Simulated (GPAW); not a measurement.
Crystal: TiSi.

```
Ti Si
1.0
     1.81618   -2.11762    0.00000
     1.81618    2.11762    0.00000
     0.00000    0.00000    3.80393
Ti Si
1 1
Direct
  0.50000 0.50000 0.00000
  0.00000 0.00000 0.50000
```

The cell comes from a database or a generator and needn't be the stable form of this composition.

| Item | Value |
| --- | --- |
| Program | GPAW 26.7.0 |
| Task | relaxation of cell and atoms |
| Functional | PBEsol |
| Dispersion | D3(BJ)+ATM |
| Potentials or basis | PAW data sets generated in the run's folder for this functional |
| Cutoff | 600 eV |
| Basis | pw |
| k mesh | 8 × 8 × 6 |
| Occupations | fermi-dirac, width 0.05 eV |
| Spin | no spin polarisation |

At the start: pressure -8.7 GPa; volume 14.63 Å³/atom.

**Question.** Where does the relaxation end?

**Answer.** Over 7 steps the energy falls by 30.8 meV/atom and the volume is 13.63 Å³/atom (-6.8 %); space group Cmmm (No. 65, to 0.05 Å).

Step by step:
```tsv
step	energy change (eV)	largest force (eV/Å)	pressure (GPa)	volume (Å³)
1	0.0000	0.0000	-8.74	29.26
2	-0.0226	0.0000	-6.62	28.76
3	-0.0496	0.0000	0.77	27.30
4	-0.0513	0.0000	0.39	27.35
5	-0.0600	0.0000	-0.72	27.44
6	-0.0616	0.0000	-0.38	27.33
7	-0.0616	0.0000	-0.08	27.26
```

Final structure:
```
CELL_PARAMETERS angstrom
1.79987 -1.99653 0.00000
1.79987 1.99653 0.00000
0.00000 0.00000 3.79318
ATOMIC_POSITIONS crystal
Ti 0.50000 0.50000 0.00000
Si 0.00000 0.00000 0.50000
```

Caveat: the real-space grid changes only in steps as the cell moves; pairwise dispersion overbinds metals, which lowers pressure and volume.

Timing: the GPAW run behind this (2 atoms in its input) took 1.9 min (wall time) on one thread of Arm Neoverse V2. The host was shared with other jobs.
